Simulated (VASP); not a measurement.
# NiPt (P4/mmm) in VASP: density of states with r2SCAN+D3(BJ)+U

Aim: the density of states of NiPt with r2SCAN+D3(BJ)+U.

Everything below comes from runs of VASP 6.6.1. Logs are shortened: lines on timing, memory, paths and dates and some standing lists are left out, and cuts for length are marked.

## (1) The undisturbed crystal

It takes space group P4/mmm (No. 123, tetragonal). Conventional cell: a = 2.710 Å, b = 2.710 Å, c = 3.578 Å, α = 90.00°, β = 90.00°, γ = 90.00°. Pt (site symmetry 4/mmm) has 8 Ni at 2.62 Å and 4 Pt at 2.71 Å as nearest neighbours. Ni (site symmetry 4/mmm) has 8 Pt at 2.62 Å and 4 Ni at 2.71 Å as nearest neighbours.

The cell comes from a database or a generator and needn't be the stable form of this composition.

## (2) Density of states, r2SCAN+D3(BJ)+U, collinear spin, ferrimagnetic start (volume scaled by 0.96)

Input file run.py:

```python
from ase.calculators.vasp import Vasp
from ase.dft.dos import DOS
from ase.io import read

atoms = read('NiPt.cif')
atoms.set_initial_magnetic_moments([0.0, 0.0, 1.0, -0.5])
calc = Vasp(
    directory='calc',
    xc='r2scan',
    pp='PBE',
    setups='recommended',
    prec='Accurate',
    encut=520,
    ediff=1e-06,
    ismear=0,
    sigma=0.05,
    lreal=False,
    lasph=True,
    nelm=150,
    algo='Normal',
    isif=2,
    lwave=False,
    lcharg=False,
    ispin=2,
    lorbit=10,
    lmaxmix=4,
    ldautype=1,
    ldauprint=1,
    lmixtau=True,
    ivdw=12,
    vdw_s6=1.0,
    vdw_s8=0.78981345,
    vdw_a1=0.49484001,
    vdw_a2=5.73083694,
    ldau_luj={'Ni': {'L': 2, 'U': 7, 'J': 0.5}, 'Pt': {'L': 2, 'U': 7, 'J': 0.5}},
    kpts=[10, 10, 4],
    gamma=True,
    nbands=32,
)
atoms.calc = calc

print('energy (eV):', atoms.get_potential_energy())
print('free energy (eV):', atoms.get_potential_energy(force_consistent=True))
print('forces (eV/A):')
print(atoms.get_forces())
print('stress (eV/A^3, Voigt):', atoms.get_stress())
print('Fermi level (eV):', calc.get_fermi_level())
print('moment (muB):', atoms.get_magnetic_moment())
print('site moments (muB):', atoms.get_magnetic_moments())
dos = DOS(calc, width=0.05, window=(-10, 10), npts=301)
print('E - E_F (eV), DOS (1/eV)')
for e, g in zip(dos.get_energies(), dos.get_dos()):
    print(f'{e:8.3f} {g:10.4f}')
```

Input file NiPt.cif:

```cif
data_NiPt
_cell_length_a 2.67331450
_cell_length_b 2.67331450
_cell_length_c 7.05991679
_cell_angle_alpha 90.00000000
_cell_angle_beta 90.00000000
_cell_angle_gamma 90.00000000
_space_group_name_H-M_alt 'P1'
_space_group_name_Hall 'P 1'
_space_group_IT_number 1
loop_
_space_group_symop_operation_xyz
'x,y,z'
loop_
_atom_site_label
_atom_site_type_symbol
_atom_site_symmetry_multiplicity
_atom_site_Wyckoff_symbol
_atom_site_fract_x
_atom_site_fract_y
_atom_site_fract_z
_atom_site_occupancy
Pt1 Pt 1 a 0.0000000000 0.0000000000 0.0000000000 1
Pt2 Pt 1 a 0.0000000000 0.0000000000 0.5000000000 1
Ni1 Ni 1 a 0.5000000000 0.5000000000 0.2500000000 1
Ni2 Ni 1 a 0.5000000000 0.5000000000 0.7500000000 1
```

Potentials or basis: VASP PAW PBE potentials, release 64 (Pt, Ni).

Run with:

```sh
$ python run.py
```

What it wrote:

```text
energy (eV): -115.26117358
free energy (eV): -115.26248094
forces (eV/A):
[[ 0.         -0.         -0.00140605]
 [ 0.         -0.          0.00140605]
 [ 0.          0.         -0.        ]
 [ 0.          0.         -0.        ]]
stress (eV/A^3, Voigt): [-0.04543556 -0.04543556  0.00061565 -0.         -0.         -0.        ]
Fermi level (eV): 10.6837247
moment (muB): -7.65e-05
site moments (muB): [ 0.     0.     1.666 -1.666]
E - E_F (eV), DOS (1/eV)
 -10.000     0.0035
  -9.933     0.0109
  -9.867     0.1656
  -9.800     0.2515
  -9.733     0.0280
  -9.667     0.3700
[... 293 lines left out ...]
   9.933     0.6615
  10.000     1.0445
```

It took 10 min on 1 thread of Intel Xeon 6975P-C (Granite Rapids), shared host; peak memory 0.3 GiB.

Results:

```yaml
Free_energy: -115.2625 eV
Pressure: 4.8 GPa
Band_gap_on_the_k_mesh: none (metal or under the smearing width)
Net_moment: 0.00 μB per cell
Site_moments: Pt +0.00; Ni +1.67, -1.67 μB
Valence_electrons_inside_the_program's_atomic_spheres: Pt 10.17; Ni 9.14
Dispersion_energy_per_atom: -0.300 eV
```

Stress tensor (GPa, compression positive):
```
 7.28  0.00  0.00
 0.00  7.28  0.00
 0.00  0.00 -0.10
```

Levels at points of the mesh, in eV from the Fermi level:
Spin up:
```csv
k point,band 17,band 18,band 19,band 20,band 21,band 22,band 23,band 24
"(0.00, 0.00, 0.00)",-3.46,-3.12,-3.12,-2.15,-1.95,1.62,1.62,3.32
"(0.50, 0.00, 0.00)",-2.79,-2.10,-1.72,-0.48,0.12,0.49,1.67,2.20
"(0.50, 0.50, 0.00)",0.34,0.35,0.89,0.89,1.84,1.84,7.25,7.69
"(0.00, 0.00, 0.50)",-3.07,-3.07,-2.07,-2.03,-0.07,0.03,1.56,1.56
"(0.50, 0.00, 0.50)",-2.51,-2.31,-1.03,-0.79,-0.14,1.65,1.67,1.73
"(0.50, 0.50, 0.50)",0.13,0.13,0.34,0.34,3.96,3.96,5.13,5.13
```
Spin down:
| k point | band 16 | band 17 | band 18 | band 19 | band 20 | band 21 | band 22 | band 23 | band 24 | band 25 |
| --- | --- | --- | --- | --- | --- | --- | --- | --- | --- | --- |
| (0.00, 0.00, 0.00) | -3.49 | -3.46 | -3.12 | -3.12 | -2.15 | -1.95 | 1.62 | 1.62 | 3.32 | 10.60 |
| (0.50, 0.00, 0.00) | -3.11 | -2.79 | -2.10 | -1.72 | -0.48 | 0.12 | 0.49 | 1.67 | 2.20 | 5.55 |
| (0.50, 0.50, 0.00) | -2.47 | 0.34 | 0.34 | 0.89 | 0.89 | 1.84 | 1.84 | 7.25 | 7.69 | 7.93 |
| (0.00, 0.00, 0.50) | -3.52 | -3.07 | -3.07 | -2.07 | -2.03 | -0.07 | 0.03 | 1.56 | 1.56 | 13.92 |
| (0.50, 0.00, 0.50) | -4.01 | -2.51 | -2.31 | -1.03 | -0.79 | -0.14 | 1.65 | 1.67 | 1.73 | 6.64 |
| (0.50, 0.50, 0.50) | -2.42 | 0.13 | 0.13 | 0.34 | 0.34 | 3.96 | 3.96 | 5.13 | 5.13 | 7.77 |

States per cell in windows of 1 eV (zero at the Fermi level; states under -8 eV left out):
```csv
from (eV),up,down,Ni3_d_down,Ni4_d_up,Pt1_d_up,Pt2_d_up,Pt1_d_down,Pt2_d_down
-8.0,2.76,2.76,0.56,0.56,0.36,0.36,0.36,0.36
-7.0,2.82,2.82,0.46,0.46,0.56,0.56,0.56,0.56
-6.0,3.38,3.38,0.72,0.72,0.82,0.82,0.82,0.82
-5.0,2.41,2.41,0.65,0.65,0.69,0.69,0.68,0.68
-4.0,2.70,2.70,0.31,0.31,0.99,0.99,0.99,0.99
-3.0,1.43,1.42,0.14,0.14,0.52,0.52,0.52,0.52
-2.0,0.54,0.54,0.06,0.06,0.11,0.11,0.11,0.11
-1.0,0.67,0.67,0.15,0.15,0.09,0.09,0.09,0.09
0.0,0.69,0.69,0.31,0.31,0.07,0.07,0.07,0.07
1.0,1.36,1.36,0.93,0.93,0.10,0.10,0.10,0.10
2.0,0.60,0.60,0.17,0.17,0.08,0.08,0.08,0.08
3.0,0.53,0.53,0.08,0.08,0.06,0.06,0.06,0.06
4.0,0.28,0.28,0.03,0.03,0.03,0.03,0.03,0.03
5.0,0.42,0.42,0.04,0.04,0.04,0.04,0.04,0.04
6.0,0.57,0.57,0.04,0.04,0.06,0.06,0.06,0.06
7.0,0.55,0.55,0.04,0.04,0.06,0.06,0.06,0.06
```

Eigenvalues of the final occupation matrices:
| site | spin | trace | eigenvalues |
| --- | --- | --- | --- |
| site 1 d | 1 | 4.48 | 0.84 0.90 0.90 0.91 0.94 |
| site 1 d | 2 | 4.48 | 0.84 0.90 0.90 0.91 0.94 |
| site 2 d | 1 | 4.48 | 0.84 0.90 0.90 0.91 0.94 |
| site 2 d | 2 | 4.48 | 0.84 0.90 0.90 0.91 0.94 |
| site 3 d | 1 | 4.92 | 0.97 0.98 0.99 0.99 0.99 |
| site 3 d | 2 | 3.28 | 0.18 0.18 0.97 0.97 0.99 |
| site 4 d | 1 | 3.28 | 0.18 0.18 0.97 0.97 0.99 |
| site 4 d | 2 | 4.92 | 0.97 0.98 0.99 0.99 0.99 |

Caveat: the PAW data sets were made with another functional, which shifts forces and pressure a little; pairwise dispersion overbinds metals, which lowers pressure and volume; the U is typed as a test and isn't derived for this compound.
